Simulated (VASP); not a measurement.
**BaSn2 under changes of volume**

One of the cells (35.340 Å³/atom); the others are scaled copies at fixed shape and fractional positions:

```
Ba Sn
1.0
     4.68281    0.00000    0.00000
    -2.34140    4.05543    0.00000
     0.00000    0.00000    5.58273
Ba Sn
1 2
Direct
  0.00000 0.00000 0.50000
  0.33333 0.66667 0.10306
  0.66667 0.33333 0.89694
```

* Program: VASP 6.6.1
* Functional: PBE
* Potentials or basis: VASP PAW PBE potentials, release 64 (Ba_sv, Sn_d)
* Cutoff: 520 eV
* k mesh: 7 × 7 × 5
* Occupations: fermi-dirac, width 0.05 eV
* Spin: no spin polarisation

| volume (Å³/atom) | energy over the lowest point (meV/atom) | pressure (GPa) | gap on the mesh (eV) | largest force (eV/Å) |
| --- | --- | --- | --- | --- |
| 32.568 | 64.21 | 5.4 | 0.17 | 0.153 |
| 33.261 | ? | ? | ? | ? |
| 33.954 | 26.93 | 3.2 | 0.20 | 0.107 |
| 35.340 | 6.58 | 1.5 | 0.23 | 0.065 |
| 36.033 | 1.74 | 0.7 | 0.25 | 0.045 |
| 36.726 | 0.00 | 0.0 | 0.26 | 0.024 |

**Question.** What does the run at 33.261 Å³/atom give?

**Answer.** Energy over the lowest point 43.22 meV/atom; pressure 4.2 GPa; gap on the mesh 0.18 eV; largest force 0.129 eV/Å.

Worked out: A Birch-Murnaghan fit of order 3 (a polynomial in V^(-2/3)) to the other rows has its minimum at 36.80 Å³/atom, just outside them, with B0 = V·E''(V) = 34 GPa and B' = 4.4 at fixed shape and positions, which overstates the stiffness. It gives 43.23 meV/atom at 33.261 Å³/atom, against the run's 43.22, and -dE/dV = 4.3 GPa, against 4.2. 

Energies are extrapolated to zero smearing.

Caveats: spin-orbit coupling is left out, which moves the levels of the heavy elements; an odd mesh through Γ misses points on the zone boundary, where band edges often lie.

Cost: 6 timed runs behind this (PBE equation of state; inputs of 3 atoms) needed 55 to 65 s of wall time each (median 61 s), on one MPI rank of Intel Xeon Platinum 8488C (Sapphire Rapids). Launch command: `mpirun -np 1 vasp_std > vasp.out`. The hosts were shared, so the times are rough.
